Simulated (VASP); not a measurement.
# CdH2O2 (P3m1) in VASP: further runs

The runs below take CdH2O2 through single point, with PBE.

Program: VASP 6.6.1. These are calculated values, not measurements. Logs are shortened: lines on timing, memory, paths and dates and some standing lists are left out, and cuts for length are marked.

**1. The structure**

Symmetry: P3m1, No. 156, trigonal system. The conventional cell has a = 3.840 Å, b = 3.840 Å, c = 4.441 Å, α = 90.00°, β = 90.00°, γ = 120.00°. Cd (site symmetry 3m) is surrounded by 3 H at 2.22 Å and 6 O at 2.39 to 2.43 Å. H (site symmetry 3m) is surrounded by 1 O at 0.99 Å. H (site symmetry 3m) is surrounded by 1 O at 0.98 Å. O (site symmetry 3m) has 1 H at 0.99 Å as nearest neighbours. O (site symmetry 3m) is surrounded by 1 H at 0.98 Å.

The cell comes from a database or a generator and needn't be the stable form of this composition.

**2. Single point, PBE**

INCAR reads:

```
SYSTEM = CdH2O2
PREC = Accurate
ENCUT = 520
EDIFF = 1E-7
ISMEAR = 0
SIGMA = 0.05
LREAL = .False.
LASPH = .True.
NELM = 100
ALGO = Fast
ISIF = 2
LWAVE = .False.
LCHARG = .False.
GGA = PE
NBANDS = 21
```

KPOINTS reads:

```
regular mesh
0
Gamma
  9 9 6
  0 0 0
```

POSCAR reads:

```
CdH2O2
1.0
    3.8398216553      0.0000000000      0.0000000000
   -1.9199108277      3.3253830995      0.0000000000
    0.0000000000      0.0000000000      4.4413930000
Cd H O
1 2 2
Direct
    0.3333333333      0.6666666667      0.9873000000
    0.0000000000      0.0000000000      0.0080770000
    0.6666666667      0.3333333333      0.4318850000
    0.0000000000      0.0000000000      0.7861940000
    0.6666666667      0.3333333333      0.2118940000
```

Potentials or basis: VASP PAW PBE potentials, release 64 (Cd, H, O).

Command:

```sh
$ cat potpaw_PBE.64/Cd/POTCAR potpaw_PBE.64/H/POTCAR potpaw_PBE.64/O/POTCAR > POTCAR
$ mpirun -np 1 vasp_std > vasp.out
```

OUTCAR:

```text
SYSTEM = CdH2O2
   PREC = Accurate
   ENCUT = 520
   EDIFF = 1E-7
   ISMEAR = 0
   LREAL = .False.
   LASPH = .True.
   NELM = 100
   ISIF = 2
   GGA = PE

 ion  position               nearest neighbor table
   1  0.333  0.667  0.987-   2 2.22   2 2.22   2 2.22   4 2.39   4 2.39   4 2.39   5 2.43   5 2.43
                             5 2.43
   2  0.000  0.000  0.008-   4 0.99   1 2.22   1 2.22   1 2.22
   3  0.667  0.333  0.432-   5 0.98
   4  0.000  0.000  0.786-   2 0.99   1 2.39   1 2.39   1 2.39
   5  0.667  0.333  0.212-   3 0.98   1 2.43   1 2.43   1 2.43

  LATTYP: Found a hexagonal cell.
 ALAT       =     3.8398216553
 C/A-ratio  =     1.1566664806

  Lattice vectors:

 A1 = (   3.8398216553,   0.0000000000,   0.0000000000)
 A2 = (  -1.9199108277,   3.3253830995,   0.0000000000)
 A3 = (   0.0000000000,   0.0000000000,   4.4413930000)

Analysis of symmetry for initial positions (statically):
=====================================================================
 Subroutine PRICEL returns:
 Original cell was already a primitive cell.

 Routine SETGRP: Setting up the symmetry group for a
 hexagonal supercell.

 Subroutine GETGRP returns: Found  6 space group operations
 (whereof  6 operations were pure point group operations)
 out of a pool of 24 trial point group operations.

The static configuration has the point symmetry C_3v.

Analysis of symmetry for dynamics (positions and initial velocities):
=====================================================================
 Subroutine PRICEL returns:
 Original cell was already a primitive cell.

 Routine SETGRP: Setting up the symmetry group for a
 hexagonal supercell.

 Subroutine GETGRP returns: Found  6 space group operations
 (whereof  6 operations were pure point group operations)
 out of a pool of 24 trial point group operations.

The dynamic configuration has the point symmetry C_3v.

 Subroutine INISYM returns: Found  6 space group operations
 (whereof  6 operations are pure point group operations),
 and found     1 'primitive' translations

----------------------------------------------------------------------------------------

                                     Primitive cell

  volume of cell :      56.7116

  direct lattice vectors                    reciprocal lattice vectors
     3.839821655  0.000000000  0.000000000     0.260428762  0.150358616  0.000000000
    -1.919910828  3.325383100  0.000000000     0.000000000  0.300717232  0.000000000
     0.000000000  0.000000000  4.441393000     0.000000000  0.000000000  0.225154586

  length of vectors
     3.839821655  3.839821655  4.441393000     0.300717232  0.300717232  0.225154586

  position of ions in fractional coordinates (direct lattice)
     0.333333333  0.666666667  0.987300000
     0.000000000  0.000000000  0.008077000
     0.666666667  0.333333333  0.431885000
     0.000000000  0.000000000  0.786194000
     0.666666667  0.333333333  0.211894000

  ion indices of the primitive-cell ions
   primitive index   ion index
                 1           1
                 2           2
                 3           3
                 4           4
                 5           5

----------------------------------------------------------------------------------------

 KPOINTS: regular mesh

Automatic generation of k-mesh.
 Grid dimensions read from file:
 generate k-points for:    9    9    6

 Generating k-lattice:

  Cartesian coordinates                     Fractional coordinates (reciprocal lattice)
     0.028936529  0.016706513  0.000000000     0.111111111  0.000000000  0.000000000
     0.000000000  0.033413026  0.000000000     0.000000000  0.111111111  0.000000000
     0.000000000  0.000000000  0.037525764     0.000000000  0.000000000  0.166666667

  Length of vectors
     0.033413026  0.033413026  0.037525764

  Shift w.r.t. Gamma in fractional coordinates (k-lattice)
     0.000000000  0.000000000  0.000000000

 Subroutine IBZKPT returns following result:
 ===========================================

 Found     62 irreducible k-points:

 Following reciprocal coordinates:
            Coordinates               Weight
  0.000000  0.000000  0.000000      1.000000
  0.111111  0.000000  0.000000      6.000000
  0.222222 -0.000000  0.000000      6.000000
  0.333333 -0.000000  0.000000      6.000000
  0.444444 -0.000000  0.000000      6.000000
  0.111111  0.111111  0.000000      6.000000
[... 16 lines left out ...]
  0.222222  0.111111  0.166667     12.000000
 -0.111111  0.333333  0.166667     12.000000
 [... further k-points ...]
   k-points           NKPTS =     62   k-points in BZ     NKDIM =     62   number of bands    NBANDS=     21
   number of dos      NEDOS =    301   number of ions     NIONS =      5
   total plane-waves  NPLWV =  32400
   dimension x,y,z NGX =    30 NGY =   30 NGZ =   36
   dimension x,y,z NGXF=    60 NGYF=   60 NGZF=   72
   ions per type =               1   2   2
   NGX,Y,Z   is equivalent  to a cutoff of  12.99, 12.99, 13.48 a.u.
   NGXF,Y,Z  is equivalent  to a cutoff of  25.98, 25.98, 26.95 a.u.
 SYSTEM =  CdH2O2
   PREC   = accura    normal or accurate (medium, high low for compatibility)
   ISTART =      0    job   : 0-new  1-cont  2-samecut
   ICHARG =      2    charge: 1-file 2-atom 10-const
   ISPIN  =      1    spin polarized calculation?
   LNONCOLLINEAR =      F non collinear calculations
   LSORBIT =      F    spin-orbit coupling
   LASPH  =      T    aspherical Exc in radial PAW
   ENCUT  =  520.0 eV  38.22 Ry    6.18 a.u.   7.14  7.14  8.26*2*pi/ulx,y,z
   NELM   =    100;   NELMIN=  2; NELMDL= -5     # of ELM steps
   EDIFF  = 0.1E-06   stopping-criterion for ELM
   LREAL  =      F    real-space projection
   EDIFFG = 0.1E-05   stopping-criterion for IOM
   NSW    =      0    number of steps for IOM
   IBRION =     -1    ionic relax: 0-MD 1-quasi-New 2-CG
   NFREE  =      0    steps in history (QN), initial steepest desc. (CG)
   ISIF   =      2    stress and relaxation
   ISYM   =      2    0-nonsym 1-usesym 2-fastsym
   POTIM  = 0.5000    time-step for ionic-motion
   TEBEG  =    0.0;   TEEND  =   0.0 temperature during run
   PSTRESS=    0.0 pullay stress
   NELECT =      26.0000    total number of electrons
   NUPDOWN=      -1.0000    fix difference up-down
   EMIN   =  10.00;   EMAX   =-10.00  energy-range for DOS
   EFERMI =   0.00;   METHOD = LEGACY
   ISMEAR =     0;   SIGMA  =   0.05  broadening in eV -4-tet -1-fermi 0-gaus
   EFERMI_NEDOS =   21; number of points for ismear=-14 and -15
   IALGO  =     68    algorithm
   IMIX   =      4    mixing-type and parameters
     AMIX     =   0.40;   BMIX     =  1.00
     AMIX_MAG =   1.60;   BMIX_MAG =  1.00
  volume/ion in A,a.u.               =      11.34        76.54
  Fermi-wavevector in a.u.,A,eV,Ry     =   1.262337  2.385471 21.680810  1.593495
  Thomas-Fermi vector in A             =   2.395750
   LORBIT       =      0    0 simple, 1 ext, 2 COOP (PROOUT), +10 PAW based schemes
   GGA     = PE    functional components
   LHFCALC =     F    Hartree Fock is set to
   AEXX    =    0.0000 exact exchange contribution
   IVDW    =     0    specifies the selected vdW correction
   LEPSILON=     F    determine dielectric tensor
   LRPA    =     F    only Hartree local field effects (RPA)
 non-spin polarized calculation
 RMM-DIIS sequential band-by-band and
 Gauss-broadening in eV      SIGMA  =   0.05
  energy-cutoff  :      520.00
  volume of cell :       56.71
 maximum number of plane-waves:      1554
 NGX is ok and might be reduce to    30
   NGX = 15   NGY = 15   NGZ = 17

 number of electron      26.0000010 magnetization

 Free energy of the ion-electron system (eV)
  ---------------------------------------------------
  ext. energy  EPLUGINS =         0.00000000
  ---------------------------------------------------
  free energy    TOTEN  =       -21.71726608 eV

  energy without entropy =      -21.71726608  energy(sigma->0) =      -21.71726608

 E-fermi :  -0.5886     XC(G=0):  -9.2036

 val. band max:       -0.8692494903   @ k =   0.4444  -0.0000   0.0000
 cond. band min:       0.3715501120   @ k =   0.0000   0.0000   0.0000
 fundamental gap:      1.2407996023
 Fermi energy:        -0.5886302276

 k-point     1 :       0.0000    0.0000    0.0000
  band No.  band energies     occupation
      1     -19.1714      2.00000
      2     -18.1384      2.00000
      3      -7.8296      2.00000
      4      -7.6350      2.00000
      5      -7.6350      2.00000
      6      -7.0593      2.00000
[... 13 lines left out ...]
     20      13.2560      0.00000
     21      15.3223      0.00000

 k-point     2 :       0.1111    0.0000    0.0000
  band No.  band energies     occupation
      1     -19.1369      2.00000
      2     -18.1607      2.00000
      3      -7.8133      2.00000
      4      -7.5907      2.00000
      5      -7.5583      2.00000
      6      -7.0792      2.00000
[... 13 lines left out ...]
     20      12.7405      0.00000
     21      15.4254      0.00000

 k-point     3 :       0.2222   -0.0000    0.0000
  band No.  band energies     occupation
      1     -19.0452      2.00000
      2     -18.2204      2.00000
      3      -7.7310      2.00000
      4      -7.4793      2.00000
      5      -7.4340      2.00000
      6      -7.0925      2.00000
[... 13 lines left out ...]
     20      13.2877      0.00000
     21      14.8839      0.00000

 k-point     4 :       0.3333   -0.0000    0.0000
  band No.  band energies     occupation
      1     -18.9298      2.00000
      2     -18.2967      2.00000
      3      -7.6264      2.00000
      4      -7.3685      2.00000
      5      -7.3574      2.00000
      6      -7.0526      2.00000
[... 13 lines left out ...]
     20      12.9312      0.00000
     21      14.1829      0.00000

 k-point     5 :       0.4444   -0.0000    0.0000
  band No.  band energies     occupation
      1     -18.8424      2.00000
      2     -18.3569      2.00000
      3      -7.6050      2.00000
      4      -7.3225      2.00000
      5      -7.2337      2.00000
      6      -7.0349      2.00000
[... 13 lines left out ...]
     20      12.5742      0.00000
     21      13.8416      0.00000

 k-point     6 :       0.1111    0.1111    0.0000
  band No.  band energies     occupation
      1     -19.0739      2.00000
      2     -18.2016      2.00000
      3      -7.7589      2.00000
      4      -7.5068      2.00000
      5      -7.4689      2.00000
      6      -7.0939      2.00000
[... 13 lines left out ...]
     20      13.1116      0.00000
     21      14.8565      0.00000

 k-point     7 :       0.2222    0.1111    0.0000
  band No.  band energies     occupation
      1     -18.9704      2.00000
      2     -18.2687      2.00000
      3      -7.6443      2.00000
      4      -7.4232      2.00000
      5      -7.3718      2.00000
      6      -7.0765      2.00000
[... 13 lines left out ...]
     20      13.0573      0.00000
     21      14.0475      0.00000
[... 291 lines left out ...]
      1     -18.8324      2.00000
      2     -18.3614      2.00000
      3      -7.6271      2.00000
      4      -7.3280      2.00000
      5      -7.2429      2.00000
      6      -7.0190      2.00000
[... 13 lines left out ...]
     20      12.3529      0.00000
     21      13.7346      0.00000

 k-point    21 :       0.0000    0.4444    0.1667
  band No.  band energies     occupation
      1     -18.8356      2.00000
      2     -18.3574      2.00000
      3      -7.6735      2.00000
      4      -7.3323      2.00000
      5      -7.2040      2.00000
      6      -7.0406      2.00000
[... 13 lines left out ...]
     20      12.3185      0.00000
     21      13.6774      0.00000

 k-point    22 :       0.1111    0.1111    0.1667
  band No.  band energies     occupation
      1     -19.0479      2.00000
      2     -18.2271      2.00000
      3      -7.7435      2.00000
      4      -7.5076      2.00000
      5      -7.4643      2.00000
      6      -7.0973      2.00000
[... 13 lines left out ...]
     20      13.5594      0.00000
     21      14.4394      0.00000

 k-point    23 :       0.2222    0.1111    0.1667
  band No.  band energies     occupation
      1     -18.9500      2.00000
      2     -18.2864      2.00000
      3      -7.6089      2.00000
      4      -7.4632      2.00000
      5      -7.3790      2.00000
      6      -7.0783      2.00000
[... 13 lines left out ...]
     20      13.1903      0.00000
     21      14.1074      0.00000

 k-point    24 :      -0.1111    0.3333    0.1667
  band No.  band energies     occupation
      1     -18.9521      2.00000
      2     -18.2836      2.00000
      3      -7.6855      2.00000
      4      -7.4128      2.00000
      5      -7.3719      2.00000
      6      -7.0813      2.00000
[... 13 lines left out ...]
     20      13.1222      0.00000
     21      13.8383      0.00000

 [... further k-points ...]

------------------------ aborting loop because EDIFF is reached ----------------------------------------

  FORCE on cell =-STRESS in cart. coord.  units (eV):
  Direction    XX          YY          ZZ          XY          YZ          ZX
  --------------------------------------------------------------------------------------
  -------------------------------------------------------------------------------------
  Total       -0.3320085     -0.3320085     -0.0762948      0.0000000      0.0000000      0.0000000
  in kB       -9.3796751     -9.3796751     -2.1554291      0.0000000      0.0000000      0.0000000
  external PRESSURE =      -6.9715931 kB  Pullay stress =       0.0000000 kB

 VOLUME and BASIS-vectors are now :
 -----------------------------------------------------------------------------
  energy-cutoff  :      520.00
  volume of cell :       56.71
      direct lattice vectors                 reciprocal lattice vectors
     3.839821655  0.000000000  0.000000000     0.260428762  0.150358616  0.000000000
    -1.919910828  3.325383100  0.000000000     0.000000000  0.300717232  0.000000000
     0.000000000  0.000000000  4.441393000     0.000000000  0.000000000  0.225154586

 POSITION                                       TOTAL-FORCE (eV/Angst)
 -----------------------------------------------------------------------------------
     -0.00000      2.21692      4.38499        -0.000000      0.000000     -0.053573
      0.00000      0.00000      0.03587        -0.000000      0.000000      0.027407
      1.91991      1.10846      1.91817         0.000000     -0.000000     -0.030805
      0.00000      0.00000      3.49180        -0.000000      0.000000      0.196438
      1.91991      1.10846      0.94110         0.000000     -0.000000     -0.139467
 -----------------------------------------------------------------------------------
    total drift:                               -0.000000      0.000000      0.000346

  FREE ENERGIE OF THE ION-ELECTRON SYSTEM (eV)
  ---------------------------------------------------
  free  energy   TOTEN  =       -21.7172660764 eV

  energy  without entropy=      -21.7172660764  energy(sigma->0) =      -21.71726608
```

It took 53 s on 1 thread of Intel Xeon Platinum 8488C (Sapphire Rapids), shared host; peak memory 0.22 GiB.

Results:

```
Free energy            : -21.7173 eV
Pressure               : -0.7 GPa
Largest force          : 0.196 eV/Å
Band gap on the k mesh : 1.24 eV, indirect (least direct gap 1.76 eV)
```

Forces on the atoms (eV/Å):
```
Cd   0.000  0.000 -0.054
H    0.000  0.000  0.027
H    0.000  0.000 -0.031
O    0.000  0.000  0.196
O    0.000  0.000 -0.139
```

Caveat: an odd mesh through Γ misses points on the zone boundary, where band edges often lie.

**3. Single point, PBE**

INCAR reads:

```
ALGO = Normal
EDIFF = 1E-7
ENCUT = 520
GGA = PE
ISIF = 2
ISMEAR = 0
LASPH = True
LCHARG = True
LELF = True
LREAL = False
LVHAR = True
LWAVE = False
NBANDS = 21
NELM = 100
PREC = Accurate
SIGMA = 0.05
```

KPOINTS reads:

```
k-points
0
Gamma
  9 9 8
```

POSCAR is that of step 2.

Potentials or basis: VASP PAW PBE potentials, release 64 (Cd, H, O).

Command:

```sh
$ cat potpaw_PBE.64/Cd/POTCAR potpaw_PBE.64/H/POTCAR potpaw_PBE.64/O/POTCAR > POTCAR
$ mpirun -np 1 vasp_std > vasp.out
```

Run time: 77 s. Hardware: 1 thread of Intel Xeon Platinum 8488C (Sapphire Rapids), shared host; peak memory 0.24 GiB.

The run converged. Its results:

```yaml
Free_energy: -21.7173 eV
Pressure: -0.7 GPa
Largest_force: 0.196 eV/Å
Band_gap_on_the_k_mesh: 1.24 eV, indirect (least direct gap 1.76 eV)
```

Forces in eV/Å, atoms in the order of the input:
```
Cd   0.000  0.000 -0.054
H    0.000  0.000  0.028
H    0.000  0.000 -0.030
O    0.000  0.000  0.196
O    0.000  0.000 -0.140
```

Stress tensor (GPa, compression positive):
```
-0.95  0.00  0.00
 0.00 -0.95  0.00
 0.00  0.00 -0.22
```

Levels at points of the mesh, in eV from the valence-band top:
```tsv
k point	band 11	band 12	band 13	band 14	band 15	band 16
(0.00, 0.00, 0.00)	-0.92	-0.52	-0.52	1.24	6.23	10.08
(0.00, 0.00, 0.50)	-1.03	-0.37	-0.37	3.07	4.83	10.25
```

Caveat: an odd mesh through Γ misses points on the zone boundary, where band edges often lie. PBE gaps usually lie below the measured ones, often by a third to a half.
